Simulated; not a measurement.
# EuCo2P2 (I4/mmm): settings compared, part 2 of 2

### 3 Single point, PBE, collinear spin, ferromagnetic start

The input, input.yaml:

```yaml
crystal:
  lattice:
    - [-1.8907567861, 1.8907567861, 5.4349555715]
    - [1.8907567861, -1.8907567861, 5.4349555715]
    - [1.8907567861, 1.8907567861, -5.4349555715]
  atoms:
    - { symbol: Eu, position: [0.0, 0.0, 0.0], spin: 7.0 }
    - { symbol: Co, position: [0.25, 0.75, 0.5], spin: 2.0 }
    - { symbol: Co, position: [0.75, 0.25, 0.5], spin: 2.0 }
    - { symbol: P, position: [0.35210118, 0.35210118, 0.0] }
    - { symbol: P, position: [0.64789882, 0.64789882, 0.0] }
hamiltonian:
  xc: pbe
  pseudopotentials: { kind: paw }
magnetization:
  spin_polarized: true
kpoints:
  mp_grid: { grid: [10, 10, 10] }
scf:
  occupations: { method: gaussian, width: 0.015 }
output:
  forces: true
  stress: true
  eigenvalues: true
```

Potentials or basis: built-in PAW.

Command:

```
$ dft run input.yaml --threads 2 --pin off --max-ram 5632MiB --backend cpu --events-out ev --progress --plain --runs-dir out
```

Output:

```text
Warning: RAYON_NUM_THREADS=2 ignored (pool sized by the plan → 2); use --threads N
basis.fft_grid_basis auto: the FFT boxes are laid along the combinations [[1, 0, 1], [0, 1, 1], [0, 0, 1]] of the cell's own vectors, 3.782, 3.782 and 6.057 Å long. The dense box has 27×27×45 points. Along the cell's own vectors, as sized, it would have 45×45×45, 2.78 times as many. Of the 16 symmetry operations that the crystal satisfies within crystal.symmetry.tolerance (time reversal apart; of a slab, those that keep its plane) the dense box along the cell's own vectors carries 16, and the one as laid loses 12 of those. basis.fft_grid_basis: typed keeps the cell's own vectors: state it where this run's energies or levels are differenced outside the engine with another run's, or held beside a run that keeps those vectors.
Engine: dft, x86_64-unknown-linux-gnu
Pseudopotentials: kind: paw
Pseudopotential: Eu, paw, valence charge 17, recommended cutoff 420 eV (normal), Eu.paw
Pseudopotential: Co, paw, valence charge 17, recommended cutoff 420 eV (normal), Co.paw
Pseudopotential: P, paw, valence charge 5, recommended cutoff 420 eV (normal), P.paw
Functional definition: PBE
  parameter kappa = 0.804
  parameter beta = 0.06672455060314922
[... 82 lines left out ...]
  max |Σ_I F_I| component: 8.67e-19 eV/Å
--- Stress (GPa, compression-positive) ---
        0.892051       0.000000      -0.000000
        0.000000       0.892051      -0.000000
       -0.000000      -0.000000       2.052977
  P = ⅓ Tr σ = 1.2790 GPa (12.790 kbar)
--- Band table (eV; the first three rows and the last of 204) ---
  k-point 0 ↑: bands = ["-80.9056", "-80.8910", "-44.3601", "-44.3601", "-44.2821", "-44.2821", "-43.9945", "-43.9776", "-26.7616", "-5.5461", "-5.3915", "-5.3915", "1.3923", "3.9707", "8.1520", "10.0521", "10.1331", "10.1331", "10.6868", "10.8004", "10.8004", "12.5853", "12.8277", "13.1612", "13.4292", "13.4292", "13.6799", "13.9435", "13.9435", "14.0544", "14.0729", "14.0820", "14.1303", "14.1303", "14.1828", "16.6955", "16.6955", "17.8082", "18.1839", "18.7484", "18.7858", "19.0068", "19.2894", "19.5633"]
  k-point 1 ↑: bands = ["-80.9049", "-80.8917", "-44.3610", "-44.3520", "-44.2905", "-44.2813", "-43.9937", "-43.9784", "-26.7583", "-5.5340", "-5.4338", "-5.4217", "1.5796", "3.9398", "8.3535", "9.8358", "10.1351", "10.1785", "10.3837", "10.8177", "10.8594", "12.5631", "12.8365", "13.0444", "13.1628", "13.2722", "13.9057", "13.9477", "13.9604", "14.0739", "14.0741", "14.0799", "14.0885", "14.1247", "14.2070", "15.8087", "16.9942", "17.6650", "18.0825", "19.0384", "19.0531", "19.3392", "19.5523", "19.5607"]
  k-point 2 ↑: bands = ["-80.9031", "-80.8935", "-44.3634", "-44.3306", "-44.3124", "-44.2795", "-43.9915", "-43.9804", "-26.7495", "-5.5306", "-5.5038", "-5.4998", "2.0765", "3.8860", "8.6450", "9.4721", "9.5009", "10.3055", "10.3936", "10.8979", "11.0329", "12.4215", "12.7275", "12.8042", "12.9281", "12.9348", "13.9790", "13.9803", "14.0416", "14.0484", "14.0842", "14.0889", "14.1014", "14.1288", "14.1580", "14.9572", "17.0781", "17.7488", "18.0307", "18.2982", "19.2236", "19.3178", "19.4185", "21.0742"]
  k-point 101 ↓: bands = ["-80.3418", "-80.3269", "-43.7455", "-43.7455", "-43.6659", "-43.6659", "-43.5782", "-43.5608", "-23.7541", "-3.4523", "-3.1153", "-3.1153", "2.1133", "3.1636", "8.7772", "10.1995", "10.1995", "10.3780", "10.9652", "10.9652", "11.4082", "12.6582", "13.4624", "13.9288", "13.9764", "13.9764", "14.6541", "14.9078", "15.8951", "16.9395", "16.9395", "17.8752", "17.9536", "18.3776", "18.3776", "18.5628", "18.8617", "18.8787", "18.8787", "19.6611", "20.2801", "20.2801", "20.5827", "20.6494"]
```

It took 26 s on 2 threads of AMD EPYC 9R14 (Zen 4), shared host; peak memory 1 GiB.

What came out:

```yaml
Free_energy: -20534.7680 eV
Pressure: 1.3 GPa
Largest_force: 0.628 eV/Å
Band_gap_on_the_k_mesh: none (metal or under the smearing width)
Net_moment: 7.78 μB per cell
Absolute_moment: 7.96 μB per cell
Site_moments: Eu +6.68; Co +0.46; P -0.02 μB
```

Forces on the atoms (eV/Å):
```
Eu   0.000  0.000  0.000
Co   0.000  0.000  0.000
Co   0.000  0.000  0.000
P    0.000  0.000  0.628
P    0.000  0.000 -0.628
```

Levels at points of the mesh, in eV from the Fermi level:
Spin up:
| k point | band 31 | band 32 | band 33 | band 34 | band 35 | band 36 | band 37 | band 38 |
| --- | --- | --- | --- | --- | --- | --- | --- | --- |
| (0.00, 0.00, 0.00) | -0.41 | -0.40 | -0.35 | -0.35 | -0.30 | 2.22 | 2.22 | 3.33 |
| (0.00, 0.00, -0.50) | -0.41 | -0.38 | -0.38 | -0.37 | -0.35 | -0.35 | 0.00 | 3.50 |
| (0.00, -0.50, 0.00) | -0.38 | -0.35 | -0.35 | 0.18 | 0.32 | 1.05 | 1.64 | 2.84 |
| (-0.50, -0.50, -0.50) | -0.49 | -0.38 | -0.14 | -0.14 | 0.45 | 0.59 | 2.10 | 2.10 |
Spin down:
```csv
k point,band 22,band 23,band 24,band 25,band 26,band 27,band 28,band 29,band 30,band 31
"(0.00, 0.00, 0.00)",-1.37,-1.22,-1.04,-0.72,-0.72,0.18,0.51,2.14,2.14,3.41
"(0.00, 0.00, -0.50)",-2.23,-2.09,-1.50,-1.14,-1.14,-1.06,-0.94,0.39,0.42,3.96
"(0.00, -0.50, 0.00)",-1.95,-1.92,-1.90,-1.37,-1.23,0.69,0.83,0.91,1.71,3.40
"(-0.50, -0.50, -0.50)",-1.82,-1.02,-0.55,-0.50,-0.50,0.18,0.43,1.42,2.46,2.46
```

Caveat: spin-orbit coupling is left out, which moves the levels of the heavy elements; without U or exact exchange the f levels are misplaced, which can close gaps and shift moments and volumes.

### 4 Relaxation of cell and atoms, RPBE, collinear spin, ferromagnetic start

Edit input.yaml of step 3 so:

```diff
@@ -12,3 +12,3 @@
 hamiltonian:
-  xc: pbe
+  xc: rpbe
   pseudopotentials: { kind: paw }
@@ -19,3 +19,3 @@
 scf:
-  occupations: { method: gaussian, width: 0.015 }
+  occupations: { method: fermi_dirac, width: 0.05 }
 output:
@@ -23,2 +23,5 @@
   stress: true
-  eigenvalues: true
+relax:
+  f_tol: 0.01
+  max_steps: 40
+  cell: { stress_tol: 0.05 }
```

Command:

```
$ dft run input.yaml --threads 2 --pin off --max-ram 5632MiB --backend cpu --events-out ev --progress --plain --runs-dir out
```

Run time: 2.1 min. Hardware: 2 threads of Intel Xeon Platinum 8488C (Sapphire Rapids), shared host; peak memory 1 GiB.

The run converged. Its results:

| Item | Value |
| --- | --- |
| Free energy | -20561.6451 eV |
| Relaxed volume | 16.04 Å³/atom |
| Relaxed cell | a = 6.203 Å, b = 6.203 Å, c = 6.203 Å, α = 144.46°, β = 144.46°, γ = 51.13° |
| Space group after relaxing (to 0.05 Å) | I4/mmm (No. 139) |
| Energy gained by relaxing | 11.5 meV/atom |
| Ionic steps | 8 |
| Pressure after relaxing | 0.0 GPa |
| Net moment | 7.72 μB per cell |
| Absolute moment | 7.90 μB per cell |
| Site moments | Eu +6.70; Co +0.42; P -0.02 μB |

Step by step:
| step | energy change (eV) | largest force (eV/Å) | volume (Å³) |
| --- | --- | --- | --- |
| 1 | 0.0000 | 0.7422 | 77.72 |
| 2 | -0.0446 | 0.3745 | 79.54 |
| 3 | -0.0560 | 0.0422 | 79.92 |
| 4 | -0.0562 | 0.0003 | 80.23 |
| 5 | -0.0562 | 0.0007 | 80.18 |
| 6 | -0.0577 | 0.0012 | 80.18 |
| 7 | -0.0577 | 0.0009 | 80.21 |
| 8 | -0.0577 | 0.0009 | 80.21 |

Final structure:
```yaml
crystal:
  lattice:
    - [-1.89302, 1.89302, 5.59593]
    - [1.89302, -1.89302, 5.59593]
    - [1.89302, 1.89302, -5.59593]
  atoms:
    - { symbol: Eu, position: [0.00000, 0.00000, 0.00000] }
    - { symbol: Co, position: [0.25000, 0.75000, 0.50000] }
    - { symbol: Co, position: [0.75000, 0.25000, 0.50000] }
    - { symbol: P, position: [0.35459, 0.35459, 0.00000] }
    - { symbol: P, position: [0.64541, 0.64541, 0.00000] }
```

Caveat: the plane-wave basis is chosen anew once the cell has moved, so the energies of steps on either side of that aren't comparable; spin-orbit coupling is left out, which moves the levels of the heavy elements; without U or exact exchange the f levels are misplaced, which can close gaps and shift moments and volumes; the PAW data sets come from PBE, with cores solved anew for the run's functional, which leaves a small shift of forces and pressure.

### 5 The runs side by side

| task | level | cell | smearing | pressure (GPa) | moment (μB) | relaxed volume (Å³/atom) |
| --- | --- | --- | --- | --- | --- | --- |
| relaxation of cell and atoms | BLYP+D4 | relaxed | fermi-dirac 0.05 eV | 0.0 | 7.43 | 15.43 |
| single point | PBE | as given | gaussian 0.015 eV | 1.3 | 7.78 | - |
| relaxation of cell and atoms | RPBE | relaxed | fermi-dirac 0.05 eV | 0.0 | 7.72 | 16.04 |

Alike in all rows: potentials or basis built-in PAW; spin collinear, ferromagnetic start; k mesh 10 × 10 × 10; cutoff (eV) 420.

Caveats: spin-orbit coupling is left out, which moves the levels of the heavy elements; without U or exact exchange the f levels are misplaced, which can close gaps and shift moments and volumes; the plane-wave basis is chosen anew once the cell has moved, so the energies of steps on either side of that aren't comparable (some runs); the PAW data sets come from PBE, with cores solved anew for the run's functional, which leaves a small shift of forces and pressure (some runs).

Total energies depend on the potentials used, so only differences within one code and one set of settings carry meaning.
